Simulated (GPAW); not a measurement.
AgI:

```xyz
2
Lattice="0.0000 3.2365 3.2365 3.2365 0.0000 3.2365 3.2365 3.2365 0.0000" Properties=species:S:1:pos:R:3 pbc="T T T"
I     4.8548    4.8548    4.8548
Ag    0.0000    0.0000    0.0000
```

Measurements of this composition are mostly on another form, of space group No. 229.

Base run:

| Property | Result |
| --- | --- |
| Program | GPAW 26.7.0 |
| Functional | PBEsol |
| Potentials or basis | PAW data sets generated in the run's folder for this functional |
| Cutoff | 600 eV |
| Basis | pw |
| k mesh | 7 × 7 × 7 |
| Occupations | fermi-dirac, width 0.05 eV |
| Spin | no spin polarisation |
| Hubbard terms | Ag d U = 8 eV |

Its results: band gap on the k mesh 2.13 eV, direct; pressure 1.7 GPa.

The run is repeated on the same cell with these changes: hubbard terms from Ag d U = 8 eV to Ag d U = 3 eV. What comes out?

Band gap on the k mesh 1.59 eV, direct; pressure 0.7 GPa.

Caveats: spin-orbit coupling is left out, which moves the levels of the heavy elements.

Cost: of two timed runs behind this (PBEsol+U band structure; inputs of 2 atoms), the shorter took 83 s of wall time and the longer 1.8 min, on one thread of Intel Xeon Platinum 8375C (Ice Lake). The hosts were shared with other jobs, which can slow a run.
